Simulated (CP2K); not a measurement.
The system is TaC.

```xyz
2
Lattice="3.1438 0.0000 0.0000 1.5719 2.7226 0.0000 1.5719 0.9075 2.5669" Properties=species:S:1:pos:R:3 pbc="T T T"
Ta    0.0000    0.0000    0.0000
C     3.1438    1.8151    1.2834
```

- Program: CP2K 2026.2
- Task: single point
- Functional: PBE
- Potentials or basis: POTENTIAL_UZH Ta GTH-PBE-q13, C GTH-PBE-q4; TZVP-MOLOPT-PBE-GTH basis
- Density cutoff: 6123 eV
- k mesh: 10 × 10 × 10
- Occupations: fermi-dirac, width 0.05 eV
- Spin: no spin polarisation

On this cell: pressure 3.1 GPa; largest force zero by symmetry; band gap on the k mesh none (metal or under the smearing width).

The same run follows on a disturbed copy (atoms moved at random, drawn with an rms of 0.05 Å):

```
Ta C
1.0
     3.14380    0.00000    0.00000
     1.57190    2.72261    0.00000
     1.57190    0.90754    2.56690
Ta C
1 1
Direct
  0.01038 0.98886 0.98331
  0.49476 0.49546 0.50655
```

Q: What does the disturbed cell give?

A: The energy (extrapolated to zero smearing) moves by +16.7 meV/atom; pressure 3.8 GPa; largest force 0.941 eV/Å; band gap on the k mesh none (metal or under the smearing width).

Forces in eV/Å, atoms in the order of the input:
```
Ta  -0.028  0.524  0.781
C    0.028 -0.525 -0.780
```

Stress tensor (GPa, compression positive):
```
 3.08  0.02 -0.03
 0.02  4.59  1.05
-0.03  1.05  3.82
```

Caveats: the basis of atomic orbitals isn't converged, which shifts pressures, moduli and gaps.

Run times: of two timed runs behind this (PBE single point; inputs of 2 atoms), the shorter took 1.8 min of wall time and the longer 2.9 min, on one thread of Arm Neoverse V1. Launch command: `OMP_NUM_THREADS=1 cp2k.psmp -i tac_scf.inp -o tac_scf.out`. The hosts were shared with other jobs, which can slow a run.
